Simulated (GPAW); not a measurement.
# NbRh (P4/mmm) in GPAW: settings compared

The runs below take NbRh through single point, relaxation of cell and atoms, with PBE, RPBE, revPBE.

Everything below comes from runs of GPAW 26.7.0. Logs are shortened: lines on timing, memory, paths and dates and some standing lists are left out, and cuts for length are marked. The log counts tension as positive stress, the text compression.

### Step 1. The structure

The structure is tetragonal, space group P4/mmm (No. 123). Conventional cell: a = 2.842 Å, b = 2.842 Å, c = 3.809 Å, α = 90.00°, β = 90.00°, γ = 90.00°. Rh (site symmetry 4/mmm) is surrounded by 8 Nb at 2.77 Å and 4 Rh at 2.84 Å. Nb (site symmetry 4/mmm) is surrounded by 8 Rh at 2.77 Å and 4 Nb at 2.84 Å.

### Step 2. Single point, PBE

File run.py:

```python
from ase.dft.bandgap import bandgap
from ase.io import read, write
from ase.units import GPa
from gpaw import GPAW, PW

atoms = read('POSCAR')

calc = GPAW(mode=PW(600),
            xc='PBE',
            kpts={'size': (9, 9, 7), 'gamma': True},
            occupations={'name': 'methfessel-paxton', 'order': 0, 'width': 0.011},
            nbands=27,
            convergence={'density': 1e-05, 'energy': 1e-05},
            maxiter=150,
            txt='gpaw.txt')
atoms.calc = calc
energy = atoms.get_potential_energy()
forces = atoms.get_forces()
stress = atoms.get_stress()
calc.write('gs.gpw')
write('result.traj', atoms)
print(f'Energy: {energy:.6f} eV')
print('Forces (eV/A):')
print(forces.round(4))
print('Stress (GPa):', (stress / GPa).round(3))
print('Fermi level:', round(calc.get_fermi_level(), 4), 'eV')
print(f'Gap: {bandgap(calc)[0]:.4f} eV, direct: {bandgap(calc, direct=True)[0]:.4f} eV')
```

File POSCAR:

```
NbRh
1.0
    2.8420000000      0.0000000000      0.0000000000
    0.0000000000      2.8420000000      0.0000000000
    0.0000000000      0.0000000000      3.8090000000
Rh Nb
1 1
Direct
    0.5000000000      0.5000000000      0.5000000000
    0.0000000000      0.0000000000      0.0000000000
```

Potentials or basis: GPAW PAW data sets (gpaw-data 1.2.1), pw.

On the command line:

```sh
> OMP_NUM_THREADS=1 python run.py
```

gpaw.txt:

```text
__  _  _
 | _ |_)|_||  |
 |__||  | ||/\| - 26.7.0

Input parameters:
  mode=PW(ecut=600.0),
  convergence={'density': 1e-05, 'energy': 1e-05},
  kpts=MonkhorstPack(size=(9, 9, 7), gamma=True),
  maxiter=150,
  nbands=27,
  occupations=Occupations(name='methfessel-paxton', order=0, width=0.011),
  xc=XC(name='PBE')

Diagonalizing LCAO Hamiltonian
Converting LCAO to pw mode
   .------.
  /|      |
 * |      |
 | | Rh   |
 | |      |
 | .------.
 |/      /
 Nb-----*

Atoms  # Å, Bohr magnetons
|   | symbol |        x |        y |        z |    initial magnetic moments |
|---|--------|----------|----------|----------|-----------------------------|
| 0 |     Rh | 1.421000 | 1.421000 | 1.904500 | ( 0.0000,  0.0000,  0.0000) |
| 1 |     Nb | 0.000000 | 0.000000 | 0.000000 | ( 0.0000,  0.0000,  0.0000) |

Unit cell  # Å
| periodic |        x |        y |        z |  lengths |    angles |
|----------|----------|----------|----------|----------|-----------|
|      yes | 2.842000 | 0.000000 | 0.000000 | 2.842000 | 90.000000 |
|      yes | 0.000000 | 2.842000 | 0.000000 | 2.842000 | 90.000000 |
|      yes | 0.000000 | 0.000000 | 3.809000 | 3.809000 | 90.000000 |

Number of symmetries: 16
Symmetry operations  # r_c * U_cc + t_c -> r_c
|    | kind |            matrix            |
|----|------|------------------------------|
|  0 |  E   |  1, 0, 0,  0, 1, 0,  0, 0, 1 |
|  1 |  σ   |  1, 0, 0,  0, 1, 0,  0, 0,-1 |
|  2 |  σ   |  1, 0, 0,  0,-1, 0,  0, 0, 1 |
|  3 |  C2  |  1, 0, 0,  0,-1, 0,  0, 0,-1 |
|  4 |  σ   |  0, 1, 0,  1, 0, 0,  0, 0, 1 |
|  5 |  C2  |  0, 1, 0,  1, 0, 0,  0, 0,-1 |
|  6 |  C4  |  0, 1, 0, -1, 0, 0,  0, 0, 1 |
|  7 |  S4  |  0, 1, 0, -1, 0, 0,  0, 0,-1 |
|  8 |  C4  |  0,-1, 0,  1, 0, 0,  0, 0, 1 |
|  9 |  S4  |  0,-1, 0,  1, 0, 0,  0, 0,-1 |
| 10 |  σ   |  0,-1, 0, -1, 0, 0,  0, 0, 1 |
| 11 |  C2  |  0,-1, 0, -1, 0, 0,  0, 0,-1 |
| 12 |  σ   | -1, 0, 0,  0, 1, 0,  0, 0, 1 |
| 13 |  C2  | -1, 0, 0,  0, 1, 0,  0, 0,-1 |
| 14 |  C2  | -1, 0, 0,  0,-1, 0,  0, 0, 1 |
| 15 |  i   | -1, 0, 0,  0,-1, 0,  0, 0,-1 |

BZ-sampling:
  Number of BZ points: 567
  Number of IBZ points: 60

  Monkhorst-Pack size: [9, 9, 7]
  Monkhorst-Pack shift: [0, 0, 0]

K-points  # in reciprocal-cell coordinates
|     |                                coordinates |     weight |
|-----|--------------------------------------------|------------|
|   0 | (  0.00000000,   0.00000000,   0.00000000) | 0.00176367 |
|   1 | (  0.00000000,   0.00000000,   0.14285714) | 0.00352734 |
|   2 | (  0.00000000,   0.00000000,   0.28571429) | 0.00352734 |
|   3 | (  0.00000000,   0.00000000,   0.42857143) | 0.00352734 |
|   4 | (  0.11111111,   0.00000000,   0.00000000) | 0.00705467 |
|   5 | (  0.11111111,   0.00000000,   0.14285714) | 0.01410935 |
|   6 | (  0.11111111,   0.00000000,   0.28571429) | 0.01410935 |
|   7 | (  0.11111111,   0.00000000,   0.42857143) | 0.01410935 |
|   8 | (  0.11111111,   0.11111111,   0.00000000) | 0.00705467 |
|   9 | (  0.11111111,   0.11111111,   0.14285714) | 0.01410935 |
| ... |                                            |            |
|  59 | (  0.44444444,   0.44444444,   0.42857143) | 0.01410935 |

Plane wave coefficients: 1044
Cutoff: 600.0 eV

Spin-components: 1 (collinear spins)
Bands:           27
Projectors:      12
Spin-degeneracy: 2
Datatype:        complex128

Parallelization:
  kpt:    1
  domain: 1
  band:   1

Density:
  Valence electrons: 28.0
  Components: 1
  Grid points: [18 18 24]
  Charge: 0.0  # |e|

Potential:
  Grid points: [18 18 24]

species:
  Rh:
    name:    Rhodium
    Z:       45.0
    valence: 15
    core:    30
    charge:  0.0  # [|e|]
    compensation charges:
      type: gauss
      rc: 0.38  # [Å]
      lmax: 2
    cutoffs:
      filter: 2.48  # [Å]
      core: 2.35  # [Å]
    projectors
    | kind |    occ | energy [eV] | rcut [Å] |
    |------|--------|-------------|----------|
    |   5s |  1.000 |      -4.297 |    1.270 |
    |   4p |  6.000 |     -50.429 |    1.381 |
    |   5p |  0.000 |      -0.852 |    1.381 |
    |   4d |  8.000 |      -5.942 |    1.244 |
    |    s |        |      22.915 |    1.270 |
    |    d |        |      21.270 |    1.244 |

    Using partial waves for Rh as LCAO basis

  Nb:
    name:    Niobium
    Z:       41.0
    valence: 13
    core:    28
    charge:  0.0  # [|e|]
    compensation charges:
      type: gauss
      rc: 0.40  # [Å]
      lmax: 2
    cutoffs:
      filter: 2.35  # [Å]
      core: 1.51  # [Å]
    projectors
    | kind |    occ | energy [eV] | rcut [Å] |
    |------|--------|-------------|----------|
    |   4s |  2.000 |     -58.361 |    1.323 |
    |   5s |  1.000 |      -3.980 |    1.323 |
    |   4p |  6.000 |     -34.526 |    1.323 |
    |   5p |  0.000 |      -1.111 |    1.323 |
    |   4d |  4.000 |      -3.041 |    1.244 |
    |    d |        |      24.171 |    1.244 |

    Using partial waves for Nb as LCAO basis

Reference energy: -234040.794789  # eV

eigensolver:
  PPCG
  Converge bands: occupied
  niter=2

density mixing:
  MSR1-Mixer
  Pratt-step length: 0.05
  Maximum mixing coefficient: 0.75
  Old densities: 10
  SVD Regularization: 0.005
  Good broyden scale: 1.0
  Trust region scale: 1.0
  Backstep threshold: 4.0
  History deletion threshold: 6.0
  Fourier metric: weight=20.0, sigma=0.015

occupation numbers:
  Methfessel-Paxton:
    width: 0.0110  # eV
    order: 0

poisson solver:
  ecut: 4800.0  # eV

xc functional:
  name: PBE with 2 nearest neighbor stencil

convergence criteria:
- Maximum integral of absolute [dens]ity change: 1e-05 electrons / valence electron
- Maximum [total energy] change in last 3 cyles: 1e-05 eV / valence electron
- Maximum integral of absolute [eigenst]ate change: 4e-08 eV^2 / valence electron
maximum number of iterations: 150

SCF iterations
|iter     | |      energy | eigst |  dens |
|---------|-|-------------|-------|-------|
|iter:   1| |  -19.788585 | +0.19 |       |
|iter:   2| |  -19.551570 | -2.45 | -1.05 |
|iter:   3| |  -18.527110 | -1.57 | -1.09 |
|iter:   4| |  -18.594639 | -2.57 | -1.75 |
|iter:   5| |  -18.505255 | -3.09 | -1.67 |
|iter:   6| |  -18.504651 | -3.44 | -2.17 |
|iter:   7| |  -18.504509 | -5.60 | -3.03 |
|iter:   8| |  -18.504503c| -6.19 | -3.54 |
|iter:   9| |  -18.504503c| -7.47c| -4.31 |
|iter:  10| |  -18.504503c| -8.42c| -4.66 |
|iter:  11| |  -18.504503c| -8.53c| -5.31c|

Converged in 11 steps
Energy contributions relative to reference atoms: (reference = -234040.794789)

Energy contributions:
  Kinetic:          -1.886447
  Coulomb:          -5.112381
  Zero:             -0.085713
  External:          0.000000
  Xc:              -11.419962
  Entropy:          -0.000000
  Spinorbit:         0.000000
  ----------------------------
  Free energy:     -18.504503
  Extrapolated:    -18.504503

dipole moment: (-10.403457, -10.403457, -13.943268)  # |e|*Ang

Fermi level: 12.174
Eigenvalues  # (at kpt = [0.000, 0.000, 0.000])
| band index |      eig [eV] | occ [0-2] |
|------------|---------------|-----------|
|          0 |       -42.687 |     2.000 |
|        ... |               |           |
|          6 |       -18.273 |     2.000 |
|          7 |         5.132 |     2.000 |
|          8 |         6.709 |     2.000 |
|          9 |         7.196 |     2.000 |
|         10 |         9.938 |     2.000 |
|         11 |         9.938 |     2.000 |
[... 8 lines left out ...]
|         20 |        24.379 |     0.000 |
|         21 |        26.277 |     0.000 |
|        ... |               |           |
|         26 |        33.715 |     0.000 |

No gap
No difference between direct/indirect transitions

Forces  # eV/Ang
|        x |       y |       z |
|----------|---------|---------|
| -0.00000 | 0.00000 | 0.00000 |  # Rh   0
| -0.00000 | 0.00000 | 0.00000 |  # Nb   1

Stress tensor  # eV/Ang^3
|         x |         y |         z |
|-----------|-----------|-----------|
| -0.037177 |  0.000000 |  0.000000 |
|  0.000000 | -0.037177 |  0.000000 |
|  0.000000 |  0.000000 | -0.062551 |

# Writing to gs.gpw (mode='')
```

Run time: 32 s. Hardware: 1 thread of Arm Neoverse V2, shared host; peak memory 0.17 GiB.

Results:

```yaml
Free_energy: -18.5045 eV
Pressure: 7.3 GPa
Band_gap_on_the_k_mesh: none (metal or under the smearing width)
```

Stress tensor (GPa, compression positive):
```
 5.96  0.00  0.00
 0.00  5.96  0.00
 0.00  0.00 10.02
```

Levels at points of the mesh, in eV from the Fermi level:
| k point | band 11 | band 12 | band 13 | band 14 | band 15 | band 16 | band 17 | band 18 |
| --- | --- | --- | --- | --- | --- | --- | --- | --- |
| (0.00, 0.00, 0.00) | -2.24 | -2.24 | -0.92 | -0.68 | 1.21 | 4.17 | 4.17 | 4.40 |

(Continued in part 2 of 2.)
